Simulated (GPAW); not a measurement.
Wanted: an ASE script for a GPAW 26.7.0 run.

* Task: equation of state
* Functional: BLYP
* Dispersion: D3(BJ)
* Potentials or basis: PAW data sets generated in the run's folder for this functional
* Cutoff: 600 eV
* Basis: pw
* k mesh: 11 × 11 × 11
* Occupations: fermi-dirac, width 0.05 eV
* Spin: no spin polarisation
* Eigensolver: davidson
* Maxiter: 150
* Eos scales: [0.94, 0.96, 0.98, 1.0, 1.02, 1.04, 1.06]

The structure of Au lies in POSCAR:

```
Au
1.0
    0.0000000000      2.0350000000      2.0350000000
    2.0350000000      0.0000000000      2.0350000000
    2.0350000000      2.0350000000      0.0000000000
Au
1
Direct
    0.0000000000      0.0000000000      0.0000000000
```

These files were run (other wordings do the same):

run.py

```python
from ase.calculators.mixing import SumCalculator
from ase.eos import EquationOfState
from ase.io import Trajectory, read
from ase.units import GPa
from dftd3.ase import DFTD3
from gpaw import GPAW, PW, setup_paths

setup_paths.insert(0, '.')

atoms = read('POSCAR')

traj = Trajectory('eos.traj', 'w')
volumes, energies = [], []
for x in [0.94, 0.96, 0.98, 1.0, 1.02, 1.04, 1.06]:
    a = atoms.copy()
    a.set_cell(atoms.cell * x**(1 / 3), scale_atoms=True)
    calc = GPAW(mode=PW(600),
                xc='BLYP',
                kpts={'size': (11, 11, 11), 'gamma': True},
                occupations={'name': 'fermi-dirac', 'width': 0.05},
                nbands=14,
                convergence={'density': 1e-05, 'energy': 1e-05},
                eigensolver='davidson',
                maxiter=150,
                txt=f'eos-{x:.2f}.txt')
    a.calc = SumCalculator([calc, DFTD3(method='blyp', damping='d3bj')])
    energies.append(a.get_potential_energy())
    volumes.append(a.get_volume())
    p = -a.get_stress()[:3].mean() / GPa
    calc.write(f'eos-{x:.2f}.gpw')
    traj.write(a)
    print(f'{x:.2f} {volumes[-1]:10.4f} A^3 {energies[-1]:14.6f} eV {p:9.3f} GPa', flush=True)

v0, e0, B = EquationOfState(volumes, energies, eos='birchmurnaghan').fit()
print(f'V0 = {v0:.4f} A^3, E0 = {e0:.6f} eV, B0 = {B / GPa:.2f} GPa')
```

Potentials or basis: PAW data sets generated in the run's folder for this functional, pw.

Launch:

```sh
$ gpaw-setup -f BLYP Au
$ OMP_NUM_THREADS=1 python run.py
```

Results of the run:

```
Equilibrium volume : 17.84 Å³/atom (rough: see the caveat)
Bulk modulus       : 149 GPa (rough)
```

Caveat: with these Cu and Au data sets, volumes or pressures lay over 1.5 % or 2 GPa off other programs in two to four cells of ten; the minimum lies near or beyond the end of the volumes run.

It took 41 s on 1 thread of AMD EPYC 9R14 (Zen 4), on a shared host, peak memory 0.19 GiB.
